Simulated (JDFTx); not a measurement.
The system is In2Au.

```
CELL_PARAMETERS angstrom
0.00000 3.25100 3.25100
3.25100 0.00000 3.25100
3.25100 3.25100 0.00000
ATOMIC_POSITIONS crystal
Au 0.00000 0.00000 0.00000
In 0.75000 0.75000 0.75000
In 0.25000 0.25000 0.25000
```

Base run:

| Quantity | Value |
| --- | --- |
| Program | JDFTx 1.7.0 (patched build) |
| Functional | LDA |
| Potentials or basis | PseudoDojo-SR-LDA-0.4.1-standard with smoothed tails |
| Cutoff | 952 eV |
| Density cutoff | 7619 eV |
| k mesh | 7 × 7 × 7 |
| Occupations | fermi-dirac, width 0.05 eV |
| Spin | no spin polarisation |

Its results: band gap on the k mesh none (metal or under the smearing width); pressure -1.0 GPa.

Question: The run is repeated on the same cell with these changes: functional from LDA to PBE; potentials or basis from PseudoDojo-SR-LDA-0.4.1-standard with smoothed tails to PseudoDojo-SR-PBE-0.5-standard with smoothed tails; cutoff from 952 eV to 1034 eV; density cutoff from 7619 eV to 8272 eV. What comes out?

Answer: Band gap on the k mesh none (metal or under the smearing width); pressure 6.1 GPa.

Caveats: the empty levels aren't tightly converged.

Wall time of the runs with 3 atoms in the input: LDA single point, 3 min; PBE single point, 5.8 min. They ran on one thread of Intel Xeon Platinum 8259CL (Skylake/Cascade Lake). Launch command: `jdftx -c 1 -i In2Au.in -o In2Au.out`. The times give a sense of scale, and aren't a controlled comparison. The hosts were shared with other jobs, which can slow a run.
